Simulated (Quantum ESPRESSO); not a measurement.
# MnAu under changes of volume

One of the cells (16.827 Å³/atom); the others are scaled copies at fixed shape and fractional positions:

```
CELL_PARAMETERS angstrom
3.18872 0.00000 0.00000
0.00000 3.18872 0.00000
0.00000 0.00000 3.30986
ATOMIC_POSITIONS crystal
Au 0.00000 0.00000 0.00000
Mn 0.50000 0.50000 0.50000
```

The cell comes from a database or a generator and needn't be the stable form of this composition.

- Program: Quantum ESPRESSO 7.5
- Functional: PBEsol
- Potentials or basis: GBRV 1.5 PBEsol
- Cutoff: 612 eV
- Density cutoff: 4898 eV
- k mesh: 8 × 8 × 8
- Occupations: fermi-dirac, width 0.05 eV
- Spin: collinear spin, ferromagnetic start
- Starting moments: [0.0, 4.0] μB

```csv
volume (Å³/atom),energy over the lowest point (meV/atom),pressure (GPa),moment (μB per cell)
15.818,0.00,-1.6,3.98
16.154,5.58,-3.9,4.03
16.491,15.80,-6.0,4.09
16.827,30.11,-7.9,4.14
17.164,48.12,-9.6,4.18
17.500,69.46,-11.1,4.22
17.837,?,?,?
```

Task: What does the run at 17.837 Å³/atom give?

Result: Energy over the lowest point 93.82 meV/atom; pressure -12.5 GPa; moment 4.25 μB per cell.

Worked out: A Birch-Murnaghan fit of order 3 (a polynomial in V^(-2/3)) to the other rows has its minimum at 15.62 Å³/atom, just outside them, with B0 = V·E''(V) = 120 GPa and B' = 4.0 at fixed shape and positions, which overstates the stiffness. It gives 93.82 meV/atom at 17.837 Å³/atom, against the run's 93.82, and -dE/dV = -12.2 GPa, against -12.5. A parabola through the other rows of the moment, of slope 0.096 μB per Å³/atom there, extrapolates to 4.26 μB, against the run's 4.25.

Energies are extrapolated to zero smearing.

Time and hardware: 7 timed runs behind this (PBEsol single point; inputs of 2 atoms) took 28 to 36 s of wall time each (median 30 s), on 2 MPI ranks of Intel Xeon Platinum 8488C (Sapphire Rapids). Launch command: `OMP_NUM_THREADS=1 mpirun -n 2 pw.x -nk 2 -in pw.in > pw.out`. The hosts were shared with other jobs.
